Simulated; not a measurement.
YSe:

```xyz
2
Lattice="0.0000 2.8515 2.8515 2.8515 0.0000 2.8515 2.8515 2.8515 0.0000" Properties=species:S:1:pos:R:3 pbc="T T T"
Y     2.8515    2.8515    2.8515
Se    0.0000    0.0000    0.0000
```

```yaml
Program: an electronic-structure code
Task: relaxation of cell and atoms
Functional: r2SCAN
Potentials_or_basis: built-in PAW
Cutoff: "500 eV (not typed: the program's choice for these potentials)"
k_mesh: 8 × 8 × 8
Occupations: fermi-dirac, width 0.05 eV
Spin: no spin polarisation
```

At the start: volume 23.19 Å³/atom.

**Question.** How do energy, volume and symmetry change on relaxing?

**Answer.** It ends after 4 steps and the volume is 23.91 Å³/atom (+3.1 %); space group Fm-3m (No. 225, to 0.05 Å).

The path:
| step | energy change (eV) | largest force (eV/Å) | volume (Å³) |
| --- | --- | --- | --- |
| 1 | 0.0000 | 0.0000 | 46.37 |
| 2 | -0.0118 | 0.0000 | 47.92 |
| 3 | -0.0119 | 0.0000 | 47.82 |
| 4 | -0.0121 | 0.0000 | 47.82 |

Final structure:
```xyz
2
Lattice="0.0000 2.8809 2.8809 2.8809 0.0000 2.8809 2.8809 2.8809 0.0000" Properties=species:S:1:pos:R:3 pbc="T T T"
Y     2.8809    2.8809    2.8809
Se    0.0000    0.0000    0.0000
```

Caveat: the plane-wave basis is chosen anew once the cell has moved, so the energies of steps on either side of that aren't comparable; the PAW data sets come from PBE, with cores solved anew for the run's functional, which leaves a small shift of forces and pressure.

Cost: the r2SCAN cell relaxation behind this (2 atoms in its input) took 22 s of wall time on 2 threads of AMD EPYC 7571, with a peak memory of 0.52 GiB. Launch command: `dft run input.yaml --threads 2 --pin off --max-ram 5632MiB --backend cpu --events-out ev --progress --plain --runs-dir out`. The host was shared, and the program was a development build.
